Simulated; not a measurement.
# TiO2: course of a relaxation

Theory: DFT PBE+U, scalar-relativistic, plane waves, PAW. Settings: 420 eV cutoff, 6×6×10 k-mesh, Gaussian smearing of 0.02 eV, no spin polarisation, U_eff Ti 4.0 eV on d shells.

What was changed: uniaxial strain along c, with a, b and atoms relaxed: +4.5 %.

Command:

```bash
dft run input.yaml --threads 1 --pin off --max-ram 2560MiB --backend cpu --events-out ev --progress --plain --runs-dir out
```

Input:

```yaml
crystal:
  lattice:
    - [4.588146074, 0.0, 0.0]
    - [0.0, 4.588146074, 0.0]
    - [0.0, 0.0, 3.1413877687]
  atoms:
    - { symbol: Ti, position: [0.5, 0.5, 0.0] }
    - { symbol: Ti, position: [0.0, 0.0, 0.5] }
    - { symbol: O, position: [0.6940232295, 0.6940232295, 0.5] }
    - { symbol: O, position: [0.8059767705, 0.1940232295, 0.0] }
    - { symbol: O, position: [0.1940232295, 0.8059767705, 0.0] }
    - { symbol: O, position: [0.3059767705, 0.3059767705, 0.5] }
basis:
  ecutwfc: 420
kpoints:
  mp_grid: { grid: [6, 6, 10] }
hamiltonian:
  xc: pbe
  hubbard: { sites: [{ species: Ti, l: d, u_eff: 4.0 }] }
scf:
  occupations: { method: gaussian, width: 0.02 }
output:
  forces: true
  stress: true
  eigenvalues: true
relax:
  adjacent_minimum: "off"
  f_tol: 0.008
  max_steps: 40
  cell: { stress_tol: 0.015, fix: [c, angles] }
```

F is the free energy. Steps run on the plane waves of an earlier cell, but the last one, and at times one on the way, on a freshly chosen basis, so a repeated geometry can differ a little in energy. The held parts of the cell keep their stress, so P needn't end at zero.

Steps:

```tsv
step	F − F(1) (eV)	largest force component (eV/Å)	V (Å³/atom)	P (GPa)
1	0.0000	0.017	11.022	-6.08
2	-0.0039	0.016	10.958	-4.91
3	-0.0043	0.011	10.947	-4.72
4	-0.0044	0.000	10.944	-4.68
5	-0.0024	0.000	10.944	-4.73
6	-0.0025	0.000	10.941	-4.69
7	-0.0024	0.000	10.941	-4.69
```

Relaxed structure:

```yaml
crystal:
  lattice:
    - [4.57139, 0.00000, 0.00000]
    - [0.00000, 4.57139, 0.00000]
    - [0.00000, 0.00000, 3.14139]
  atoms:
    - { symbol: Ti, position: [0.50000, 0.50000, 0.00000] }
    - { symbol: Ti, position: [0.00000, 0.00000, 0.50000] }
    - { symbol: O, position: [0.69396, 0.69396, 0.50000] }
    - { symbol: O, position: [0.80604, 0.19396, 0.00000] }
    - { symbol: O, position: [0.19396, 0.80604, 0.00000] }
    - { symbol: O, position: [0.30604, 0.30604, 0.50000] }
```

The structure is tetragonal, space group P4_2/mnm (No. 136). Conventional cell: a = 4.571 Å, b = 4.571 Å, c = 3.141 Å, α = 90.00°, β = 90.00°, γ = 90.00°. Around Ti (site symmetry mmm) lie 6 O at 1.98 to 2.01 Å. O (site symmetry m2m) is surrounded by 3 Ti at 1.98 to 2.01 Å.

The run converged. It took 41 s on 1 thread of Intel(R) Xeon(R) Platinum 8488C (Sapphire Rapids), on a shared host, peak memory 0.54 GiB.